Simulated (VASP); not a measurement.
Input of a VASP 6.6.1 run:

File INCAR:

```
PREC     = Accurate       # precision mode
ENCUT    = 520            # plane-wave cutoff, eV
EDIFF    = 1E-8           # SCF threshold, eV
ISMEAR   = -1             # smearing method
SIGMA    = 0.02           # smearing width, eV
LREAL    = F              # projectors in reciprocal space
LASPH    = T              # aspherical terms in the spheres
NELM     = 60             # most SCF steps
ALGO     = Normal         # electronic algorithm
ISIF     = 2              # what is computed and relaxed
LWAVE    = F              # write WAVECAR
LCHARG   = F              # write CHGCAR
GGA      = PE             # functional
LEFG     = T            
NBANDS   = 11             # bands
```

The input KPOINTS:

```
regular mesh
0
Gamma
  7 7 7
```

Contents of POSCAR:

```
HBr
1.0
    0.0000000000      2.8200000000      3.0315000000
    2.7775000000      0.0000000000      3.0315000000
    2.7775000000      2.8200000000      0.0000000000
H Br
1 1
Direct
    0.0000000000      0.0000000000      0.0000000000
    0.5000000000      0.5000000000      0.5000000000
```

Potentials or basis: VASP PAW PBE potentials, release 64 (H, Br).

Command:

```console
$ cat potpaw_PBE.64/H/POTCAR potpaw_PBE.64/Br/POTCAR > POTCAR
$ mpirun -np 1 vasp_std > vasp.out
```

(1) Estimate the band gap on the k mesh.

(2) What does it give for the pressure?

## Answers

(1) none (metal or under the smearing width).

(2) -7.1 GPa.

Run time: the VASP run behind this (2 atoms in its input) took 18 s of wall time on one MPI rank of AMD EPYC 9R45 (Zen 5). The host was shared with other jobs, which can slow a run.
